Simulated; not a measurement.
# Debugging a calculation of Al2Ru

The input below was meant for crystalline Al2Ru, with PBE, plane waves and PAW.

```yaml
crystal:
  lattice:
    - [0.0, 3.9898374997, 4.3915250777]
    - [2.3524746913, 0.0, 4.3915250777]
    - [2.3524746913, 3.9898374997, 0.0]
  atoms:
    - { symbol: Al, position: [0.07906103, 0.42093897, 0.07906103] }
    - { symbol: Al, position: [0.42093897, 0.07906103, 0.42093897] }
    - { symbol: Al, position: [0.17093897, 0.82906103, 0.17093897] }
    - { symbol: Al, position: [0.82906103, 0.17093897, 0.82906103] }
    - { symbol: Ru, position: [0.75, 0.75, 0.75] }
    - { symbol: Ru, position: [0.5, 0.5, 0.5] }
basis:
  ecutwfc: 420
kpoints:
  mp_grid: { grid: [10, 10, 10] }
hamiltonian:
  xc: optb88
scf:
  occupations: { method: gaussian, width: 0.01 }
output:
  forces: true
  stress: true
  eigenvalues: true
```

Command:

```bash
dft run input.yaml --threads 1 --pin off --max-ram 2560MiB --backend cpu --events-out ev --progress --plain --runs-dir out
```

From the log:

```text
Error: YAML parse error: error: line 18 column 7: hamiltonian.xc: unknown variant `optb88`, expected one of `lda`, `lda-pw`, `pw92`, `pbe`, `pbesol`, `rpbe`, `revpbe`, `blyp`, `pbe0`, `revpbe0`, `b3lyp`, `b3lyp5`, `hse06`, `wpbeh`, `hiss`, `lc_wpbe`, `cam_b3lyp`, `hf`, `r2scan`, `r2scanh`, `r2scan0`, `r2scan50`
  --> <input>:18:7
   |
16 |   mp_grid: { grid: [10, 10, 10] }
17 | hamiltonian:
18 |   xc: optb88
   |       ^ hamiltonian.xc: unknown variant `optb88`, expected one of `lda`, `lda-pw`, `pw92`, `pbe`, `pbesol`, `rpbe`, `revpbe`, `blyp`, `pbe0`, `revpbe0`, `b3lyp`, `b3lyp5`, `hse06`, `wpbeh`, `hiss`, `lc_wpbe`, `cam_b3lyp`, `hf`, `r2scan`, `r2scanh`, `r2scan0`, `r2scan50`
19 | scf:
20 |   occupations: { method: gaussian, width: 0.01 }
   |
```

**Question.** Name the fault and the cure.

**Answer.** The fault is a functional's name that the program doesn't know. The name isn't in the program's list. The cure is a listed name.

The change to the input:

```diff
 hamiltonian:
-  xc: optb88
+  xc: pbe
```

Result of the mended run: a largest force of 0.028 eV/Å, a gap on the mesh of 0.09 eV.

Time of the mended run: 27 s on 1 thread of Intel(R) Xeon(R) Platinum 8259CL CPU @ 2.50GHz (Skylake/Cascade Lake), on a shared host, peak memory 0.61 GiB.